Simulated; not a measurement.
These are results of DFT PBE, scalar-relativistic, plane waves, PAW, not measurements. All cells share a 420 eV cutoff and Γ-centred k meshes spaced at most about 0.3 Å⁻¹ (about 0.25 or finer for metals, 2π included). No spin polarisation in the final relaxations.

All energies are static (0 K, no zero-point motion). Lower structures may exist.

**Question.** Order these relaxed structures of GaS by energy, lowest first, with the energy over the lowest of them.
A. Space group P6_3/mmc (No. 194), hexagonal, a = 3.630 Å, c = 17.775 Å. Ga is surrounded by 3 S at 2.36 Å and 1 Ga at 2.47 Å; S has 3 Ga at 2.36 Å.
B. Space group Cmcm (No. 63), orthorhombic, a = 3.631 Å, b = 13.060 Å, c = 3.652 Å. Around Ga lie 5 S at 2.56–2.59 Å; S is surrounded by 5 Ga at 2.56–2.59 Å.

**Answer.** A (0 meV/atom), B (318 meV/atom). Forms: A P6_3/mmc; B Cmcm. Counting S atoms around Ga (those within 1.25 times the shortest such distance or 1.15 times the sum of covalent radii, 1.27 where that leaves under three): A has Ga 3; B has Ga 5.

No dispersion correction is applied, so the spacing and binding between layers, chains or molecules are poorly described (P6_3/mmc, Cmcm), and this can change margins and order among such cells. The P6_3/mmc cell at 25.4 Å³/atom was relaxed from a cell as deposited in COD. Cells relaxed within their symmetry can be saddle points. Some structure types and database cells were kept out of the candidates from the start, so a known form may be missing.

Of two of the runs behind this (PBE cell relaxation; inputs of 4 to 8 atoms), the shorter took 72 s of wall time and the longer 6.1 min, on one thread of Intel Xeon Platinum 8259CL (Skylake/Cascade Lake). Launch command: `dft run input.yaml --threads 1 --pin off --max-ram 2560MiB --backend cpu --events-out ev --progress --plain --runs-dir out`. The hosts were shared, so the times are rough. The program was a development build.
